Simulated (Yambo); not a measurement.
# BiO (R3m) in Yambo: further runs

Runs on BiO. Level: PBE. Tasks: optical spectrum.

Program: Yambo 5.3.0. These are calculated values, not measurements. Logs are shortened: lines on timing, memory, paths and dates and some standing lists are left out, and cuts for length are marked.

## Step 1: The crystal as given

The structure is trigonal, space group R3m (No. 160). Conventional cell: a = 4.000 Å, b = 4.000 Å, c = 9.367 Å, α = 90.00°, β = 90.00°, γ = 120.00°. Around Bi (site symmetry 3m) lie 4 O at 2.41 to 2.44 Å. Around O (site symmetry 3m) lie 4 Bi at 2.41 to 2.44 Å.

The cell comes from a database or a generator and needn't be the stable form of this composition.

## Step 2: Optical spectrum, PBE

optics3.in reads:

```
optics
chi
Chimod= "IP"
% BndsRnXd
 1 | 26 |
%
% LongDrXd
 1 | 1 | 0 |
%
% QpntsRXd
 1 | 1 |
%
% EnRngeXd
 0 | 30 | eV
%
% DmRngeXd
 0.1 | 0.1 | eV
%
ETStpsXd= 150
```

scf.in reads:

```
&CONTROL
  calculation = 'scf'
  prefix = 'pwscf'
  outdir = './tmp'
  pseudo_dir = './pseudo'
/
&SYSTEM
  ibrav = 0
  A = 3.88352014
  nat = 2
  ntyp = 2
  ecutwfc = 84
  nbnd = 17
  occupations = 'smearing'
  smearing = 'fd'
  degauss = 0.00367493
  force_symmorphic = .true.
/
&ELECTRONS
  conv_thr = 4d-10
  electron_maxstep = 120
  mixing_beta = 0.5
/
ATOMIC_SPECIES
Bi   208.9804 Bi.upf
O     15.9990 O.upf
CELL_PARAMETERS alat
   0.5149705604    0.2973183917    0.8039944625
  -0.5149705604    0.2973183917    0.8039944625
   0.0000000000   -0.5946367833    0.8039944625
ATOMIC_POSITIONS alat
Bi     0.0000000000    0.0000000000    0.0175399432
O      0.0000000000    0.0000000000    0.6457554884
K_POINTS automatic
12 12 12 0 0 0
```

nscf.in reads:

```
&CONTROL
  calculation = 'nscf'
  prefix = 'pwscf'
  outdir = './tmp'
  pseudo_dir = './pseudo'
/
&SYSTEM
  ibrav = 0
  A = 3.88352014
  nat = 2
  ntyp = 2
  ecutwfc = 84
  nbnd = 31
  occupations = 'smearing'
  smearing = 'fd'
  degauss = 0.00367493
  force_symmorphic = .true.
/
&ELECTRONS
  conv_thr = 1d-08
  diago_full_acc = .true.
  diago_thr_init = 1d-06
/
ATOMIC_SPECIES
Bi   208.9804 Bi.upf
O     15.9990 O.upf
CELL_PARAMETERS alat
   0.5149705604    0.2973183917    0.8039944625
  -0.5149705604    0.2973183917    0.8039944625
   0.0000000000   -0.5946367833    0.8039944625
ATOMIC_POSITIONS alat
Bi     0.0000000000    0.0000000000    0.0175399432
O      0.0000000000    0.0000000000    0.6457554884
K_POINTS automatic
12 12 12 0 0 0
```

Potentials or basis: PseudoDojo 0.4.1 SR PBE standard.

The run is started by

```sh
$ OMP_NUM_THREADS=1 pw.x -in scf.in > scf.out
$ OMP_NUM_THREADS=1 pw.x -in nscf.in > nscf.out
$ cd tmp/pwscf.save; p2y; mv SAVE ../..; cd ../..
$ OMP_NUM_THREADS=1 yambo
$ OMP_NUM_THREADS=1 yambo -F optics3.in -J optics3 -C optics3_out
```

Yambo's report:

```text
[... sections 02.01 to 02.04 as in the set-up run ...]

[... 5 lines left out ...]
  [X] Bosonic    Temperature                        :  0.258606E-1   300.100    [eV K]
  [X] Finite Temperature mode                       : yes
  [X] El. density                                   :  0.48544E+24 [cm-3]
  [X] Fermi Level                                   :  10.12515 [eV]

  [X] === Gaps and Widths ===
  [X] Conduction Band Min                           :  10.12515 [eV]
  [X] Valence Band Max                              :  10.12515 [eV]
  [X] Filled Bands                                  :  10
  [X] Metallic Bands                                :  11  11
  [X] Empty Bands                                   :  12  31

  [X] === Metallic Characters ===
  [X] N of el / N of met el                         :  21.00000   0.90793
  [X] Average metallic occ.                         :  0.226982

  [WARNING] [X] Metallic system

 [03] Transferred momenta grid and indexing
 ==========================================

 IBZ Q-points                                      :  189
 BZ  Q-points                                      :  1728

 K/Q-points units:
 rlu = crystal or reduced units; cc = cartesian coordinates; iku = interal k-units

 Q [  1]        [rlu]:  0.000000  0.000000  0.000000
 Q [  2]        [rlu]: -0.14640E-16 -0.14640E-16  0.83333E-01
 Q [  3]        [rlu]: -0.80412E-17 -0.80412E-17  0.16667
 Q [  4]        [rlu]: -0.25517E-16 -0.25517E-16  0.25000
 Q [  5]        [rlu]: -0.33342E-16 -0.33342E-16  0.33333
 Q [  6]        [rlu]: -0.10295E-15 -0.10295E-15  0.41667
[... 42 lines left out ...]
 Q [ 49]        [rlu]:  0.083333  0.083333  0.500000
 Q [ 50]        [rlu]:  0.083333  0.083333 -0.416667

 Remaining 139 points informations can be written running with -fatlog

 [04] Dipoles
 ============

  [04.01] Setup: observables and procedures
  =========================================

  [WF-Oscillators/G space/Transverse up loader] Normalization (few states)  min/max  :  0.11276E-16   1.0000

  [WR./optics3//ndb.dipoles]------------------------------------------------------
   Brillouin Zone Q/K grids (IBZ/BZ)                :   189  1728   189  1728
   RL vectors                                       :   4939 [WF]
   Fragmentation                                    : yes
   Electronic Temperature                           :  300.1000 [K]
   Bosonic    Temperature                           :  300.1000 [K]
   DIP band range                                   :   1  26
   DIP band range limits                            :  11  11
   DIP e/h energy range                             : -1.000000 -1.000000 [eV]
   RL vectors in the sum                            :   4939
   [r,Vnl] included                                 : yes
   Bands ordered                                    : yes
   Direct v evaluation                              : no
   Approach used                                    : G-space v
   Dipoles computed                                 : R V P [G-space]
   Wavefunctions                                    : Perdew, Burke & Ernzerhof(X)+Perdew, Burke & Ernzerhof(C)

  [WARNING] [r,Vnl^pseudo] included in position and velocity dipoles.

  [WARNING] In case H contains other non local terms, these are neglected

 [05] Optics
 ===========

 [X-CG] R(p) Tot o/o(of R):   25893  297171     100

 [WARNING] The system is a metal but Drude term not included.
```

It took 5.1 min on 1 thread of Arm Neoverse V2, shared host; peak memory 0.34 GiB.

Results:

| Item | Value |
| --- | --- |
| Band gap on the k mesh, mean-field level | none (metal or under the smearing width) |

Dielectric function (along the field direction of the input):
| energy (eV) | real part | imaginary part |
| --- | --- | --- |
| 0.40 | 11.17 | 1.05 |
| 1.41 | 6.63 | 5.13 |
| 2.42 | 9.64 | 4.66 |
| 3.42 | 5.64 | 8.20 |
| 4.43 | 1.78 | 5.22 |
| 5.44 | 2.17 | 7.32 |
| 6.44 | -0.27 | 8.56 |
| 7.45 | -2.85 | 4.07 |
| 8.46 | -1.22 | 1.56 |
| 9.46 | -0.34 | 0.72 |
| 10.67 | 0.79 | 0.93 |
| 11.68 | 0.66 | 1.58 |
| 12.68 | 0.38 | 1.73 |
| 13.69 | -0.04 | 1.61 |
| 14.70 | -0.37 | 0.84 |
| 15.70 | 0.02 | 0.64 |
| 16.71 | 0.43 | 0.50 |
| 17.72 | 0.52 | 0.46 |
| 18.72 | 0.68 | 0.50 |
| 19.93 | 0.50 | 0.67 |

Energy-loss function:
| energy (eV) | loss |
| --- | --- |
| 0.0 | 0.000 |
| 1.2 | 0.044 |
| 2.6 | 0.058 |
| 3.8 | 0.108 |
| 5.2 | 0.119 |
| 6.4 | 0.117 |
| 7.9 | 0.210 |
| 9.1 | 0.498 |
| 10.5 | 0.683 |
| 11.7 | 0.539 |
| 13.1 | 0.536 |
| 14.3 | 0.618 |
| 15.7 | 1.560 |
| 16.9 | 1.019 |
| 18.3 | 0.831 |
| 19.5 | 0.867 |
| 20.9 | 0.889 |
| 22.1 | 0.539 |
| 23.6 | 0.244 |
| 24.8 | 0.415 |
| 26.2 | 0.483 |
| 27.4 | 6.338 |
| 28.8 | 0.355 |
| 30.0 | 0.256 |

Caveat: the intraband (Drude) term of the metal is left out; the ground state has no gap, which makes the many-body step unreliable; independent-particle spectra lack excitons; spin-orbit coupling is left out, which moves the levels of the heavy elements; an odd number of electrons without spin polarisation forces a metal; a magnetic or distorted state may lie lower.

## Step 3: Optical spectrum, PBE

optics4.in reads:

```
optics
chi
Chimod= "HARTREE"
% BndsRnXd
 1 | 26 |
%
NGsBlkXd= 4 Ry
% LongDrXd
 1 | 1 | 1 |
%
% QpntsRXd
 1 | 1 |
%
% EnRngeXd
 0 | 30 | eV
%
% DmRngeXd
 0.05 | 0.05 | eV
%
ETStpsXd= 300
```

scf.in is that of step 2.

nscf.in is that of step 2.

Potentials or basis: PseudoDojo 0.4.1 SR PBE standard.

The run is started by

```sh
$ OMP_NUM_THREADS=1 pw.x -in scf.in > scf.out
$ OMP_NUM_THREADS=1 pw.x -in nscf.in > nscf.out
$ cd tmp/pwscf.save; p2y; mv SAVE ../..; cd ../..
$ OMP_NUM_THREADS=1 yambo
$ OMP_NUM_THREADS=1 yambo -F optics4.in -J optics4 -C optics4_out
```

Yambo's report:

```text
[... sections 02.01 to 02.04 as in the set-up run ...]

[... 5 lines left out ...]
  [X] Bosonic    Temperature                        :  0.258606E-1   300.100    [eV K]
  [X] Finite Temperature mode                       : yes
  [X] El. density                                   :  0.48544E+24 [cm-3]
  [X] Fermi Level                                   :  10.12515 [eV]

  [X] === Gaps and Widths ===
  [X] Conduction Band Min                           :  10.12515 [eV]
  [X] Valence Band Max                              :  10.12515 [eV]
  [X] Filled Bands                                  :  10
  [X] Metallic Bands                                :  11  11
  [X] Empty Bands                                   :  12  31

  [X] === Metallic Characters ===
  [X] N of el / N of met el                         :  21.00000   0.90793
  [X] Average metallic occ.                         :  0.226982

  [WARNING] [X] Metallic system

 [03] Transferred momenta grid and indexing
 ==========================================

 IBZ Q-points                                      :  189
 BZ  Q-points                                      :  1728

 K/Q-points units:
 rlu = crystal or reduced units; cc = cartesian coordinates; iku = interal k-units

 Q [  1]        [rlu]:  0.000000  0.000000  0.000000
 Q [  2]        [rlu]: -0.14640E-16 -0.14640E-16  0.83333E-01
 Q [  3]        [rlu]: -0.80412E-17 -0.80412E-17  0.16667
 Q [  4]        [rlu]: -0.25517E-16 -0.25517E-16  0.25000
 Q [  5]        [rlu]: -0.33342E-16 -0.33342E-16  0.33333
 Q [  6]        [rlu]: -0.10295E-15 -0.10295E-15  0.41667
[... 42 lines left out ...]
 Q [ 49]        [rlu]:  0.083333  0.083333  0.500000
 Q [ 50]        [rlu]:  0.083333  0.083333 -0.416667

 Remaining 139 points informations can be written running with -fatlog

 [04] Dipoles
 ============

  [04.01] Setup: observables and procedures
  =========================================

  [WF-Oscillators/G space/Transverse up loader] Normalization (few states)  min/max  :  0.11276E-16   1.0000

  [WR./optics4//ndb.dipoles]------------------------------------------------------
   Brillouin Zone Q/K grids (IBZ/BZ)                :   189  1728   189  1728
   RL vectors                                       :   4939 [WF]
   Fragmentation                                    : yes
   Electronic Temperature                           :  300.1000 [K]
   Bosonic    Temperature                           :  300.1000 [K]
   DIP band range                                   :   1  26
   DIP band range limits                            :  11  11
   DIP e/h energy range                             : -1.000000 -1.000000 [eV]
   RL vectors in the sum                            :   4939
   [r,Vnl] included                                 : yes
   Bands ordered                                    : yes
   Direct v evaluation                              : no
   Approach used                                    : G-space v
   Dipoles computed                                 : R V P [G-space]
   Wavefunctions                                    : Perdew, Burke & Ernzerhof(X)+Perdew, Burke & Ernzerhof(C)

  [WARNING] [r,Vnl^pseudo] included in position and velocity dipoles.

  [WARNING] In case H contains other non local terms, these are neglected

 [05] Optics
 ===========

 [X-CG] R(p) Tot o/o(of R):   25893  297171     100

 [WARNING] The system is a metal but Drude term not included.
```

o-optics4.eel_q1_inv_rpa_dyson:

```text
# Electron Energy Loss @ Q(1):  0.577350269     0.577350269     0.577350269    [q->0 direction]
#
# [ X ] Hartree size                              :   51
# [GEN] GF Energies                               : Perdew, Burke & Ernzerhof(X)+Perdew, Burke & Ernzerhof(C)
# [GEN] Green`s Function                          : Retarded
#
# [GEN] Gauge                                     : Length
# [GEN] [r,Vnl] included                          : yes
#
#    E[1] [eV]          Im(eel)            Re(eel)            Im(eel_o)          Re(eel_o)
#
        0.000000          -0.32856E-16       -0.101467           0.26312E-18       -0.095008
        0.100334           0.526508E-3       -0.100962           0.464385E-3       -0.094562
        0.200669           0.001215          -0.099311           0.001073          -0.093106
        0.301003           0.002503          -0.095954           0.002214          -0.090142
        0.401338           0.006848          -0.089112           0.006094          -0.084091
        0.501672           0.033084          -0.092100           0.029228          -0.087338
[... 292 lines left out ...]
        29.89967           0.273805          -1.470700           0.214397          -1.397023
        30.00000           0.263040          -1.421683           0.236502          -1.366478
#
```

o-optics4.eps_q1_inv_rpa_dyson:

```text
# Absorption @ Q(1):  0.577350269     0.577350269     0.577350269    [q->0 direction]
#
# [ X ] Hartree size                              :   51
# [GEN] GF Energies                               : Perdew, Burke & Ernzerhof(X)+Perdew, Burke & Ernzerhof(C)
# [GEN] Green`s Function                          : Retarded
#
# [GEN] Gauge                                     : Length
# [GEN] [r,Vnl] included                          : yes
#
#    E[1] [eV]          Im(eps)            Re(eps)            Im(eps_o)          Re(eps_o)
#
        0.000000          -0.31913E-14        9.855386           0.29150E-16        10.52543
        0.100334           0.051651           9.904495           0.051932           10.57482
        0.200669           0.123197           10.06784           0.123729           10.73900
        0.301003           0.271642           10.41453           0.272293           11.08697
        0.401338           0.857344           11.15600           0.857317           11.82973
        0.501672           3.454529           9.616858           3.445857           10.29660
[... 292 lines left out ...]
        29.89967           0.122347           0.657171           0.107325           0.699337
        30.00000           0.125834           0.680110           0.122973           0.710525
#
```

Run time: 5.9 min. Hardware: 1 thread of Arm Neoverse V2, shared host; peak memory 1.4 GiB.

Results:

| Quantity | Value |
| --- | --- |
| Band gap on the k mesh, mean-field level | none (metal or under the smearing width) |
| Peak of the energy-loss function | 9.9 eV |

Dielectric function (along the field direction of the input):
```csv
energy (eV),real part,imaginary part
0.30,10.41,0.27
0.90,12.03,1.78
1.61,5.13,2.41
2.31,6.57,4.78
3.01,6.76,6.22
3.61,4.34,6.54
4.31,0.83,5.18
5.02,1.87,4.72
5.72,2.00,4.39
6.32,3.22,7.08
7.02,-1.69,4.42
7.73,-2.26,3.22
8.43,-1.11,1.60
9.03,-1.15,1.04
9.73,-0.23,0.59
10.43,0.43,0.65
11.14,0.62,0.73
11.74,0.54,1.01
12.44,0.56,1.13
13.14,0.81,0.87
13.85,0.37,0.87
14.45,1.02,0.70
15.15,0.11,1.50
15.85,0.03,0.68
16.56,0.41,0.49
17.16,0.52,0.58
17.86,0.60,0.53
18.56,0.73,0.35
19.26,0.67,0.57
19.97,0.77,0.62
```

Energy-loss function:
```json
{"energy (eV)": "0.0", "loss": "0.000"}
{"energy (eV)": "1.3", "loss": "0.076"}
{"energy (eV)": "2.6", "loss": "0.082"}
{"energy (eV)": "3.9", "loss": "0.124"}
{"energy (eV)": "5.2", "loss": "0.158"}
{"energy (eV)": "6.5", "loss": "0.142"}
{"energy (eV)": "7.8", "loss": "0.225"}
{"energy (eV)": "9.1", "loss": "0.445"}
{"energy (eV)": "10.4", "loss": "1.067"}
{"energy (eV)": "11.7", "loss": "0.768"}
{"energy (eV)": "13.0", "loss": "0.727"}
{"energy (eV)": "14.3", "loss": "0.595"}
{"energy (eV)": "15.7", "loss": "1.256"}
{"energy (eV)": "17.0", "loss": "0.906"}
{"energy (eV)": "18.3", "loss": "0.708"}
{"energy (eV)": "19.6", "loss": "0.648"}
{"energy (eV)": "20.9", "loss": "0.835"}
{"energy (eV)": "22.2", "loss": "0.378"}
{"energy (eV)": "23.5", "loss": "0.382"}
{"energy (eV)": "24.8", "loss": "0.344"}
{"energy (eV)": "26.1", "loss": "0.343"}
{"energy (eV)": "27.4", "loss": "0.408"}
{"energy (eV)": "28.7", "loss": "0.750"}
{"energy (eV)": "30.0", "loss": "0.263"}
```

Caveat: the intraband (Drude) term of the metal is left out; the ground state has no gap, which makes the many-body step unreliable; these spectra lack excitons; spin-orbit coupling is left out, which moves the levels of the heavy elements; an odd number of electrons without spin polarisation forces a metal; a magnetic or distorted state may lie lower.

(Continued in part 2 of 2.)
